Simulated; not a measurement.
**Donors, acceptors and traps in RbBr (Fm-3m)**

Plane-wave DFT, PBE, scalar-relativistic PAW potentials, cutoff 420 eV, no spin-orbit coupling; collinear spin where a cell may carry moments. Host RbBr (Fm-3m), Kohn–Sham gap 4.20 eV. Supercells of the given numbers of host atoms, atoms relaxed at the host's cell, one site and start each; cells this small leave errors of tenths of an eV. Charged cells carry image-charge and alignment terms; levels count from the valence band top.

```csv
defect,host atoms,levels between neighbouring charges (eV)
Cl on a Br site (b),32,"(+1/0) under the valence top, (0/-1) over the conduction bottom"
I on a Br site (b),32,"(+1/0) under the valence top, (0/-1) over the conduction bottom"
K on a Rb site (a),32,"(+1/0) under the valence top, (0/-1) over the conduction bottom"
Mn on a Rb site (a),32,"(+1/0) 3.81, (0/-1) 3.92"
```

Task: Which charge does each defect take with the Fermi level 0.1 eV inside either band edge, and what does it do to the carriers?

Result: A charge q is lowest where E(q) + qE_F is least, so a level marks the Fermi energy at which two charges cost the same; where a level to a lower charge lies under the one before it, the charge between is skipped.
- Cl on a Br site (b): 0 near the valence top, 0 near the conduction bottom; neutral across this gap.
- I on a Br site (b): 0 near the valence top, 0 near the conduction bottom; neutral across this gap.
- K on a Rb site (a): 0 near the valence top, 0 near the conduction bottom; neutral across this gap.
- Mn on a Rb site (a): +1 near the valence top, -1 near the conduction bottom; amphoteric: it gives electrons in p-type and takes them in n-type material (the potential alignment is flagged as doubtful, which leaves tenths of an eV).

Only the charges computed compete, so others of either sign may be missing and a defect may be amphoteric. A level outside the gap means that the carrier costs less in a host band than on the defect. Shallow levels can't be resolved in cells this small, and a functional that widens the gap moves the band edges away from deep levels, so a level near an edge here may be deep in the real crystal. Semilocal functionals also spread out holes that halides and oxides trap on one or two anions, so an impurity found neutral here can still trap a hole.

Spin-orbit coupling, left out, matters for the members with heavy elements.

Cost: about 60 core-minutes for the runs cited, on Arm Neoverse V1, Arm Neoverse V2 (shared hosts).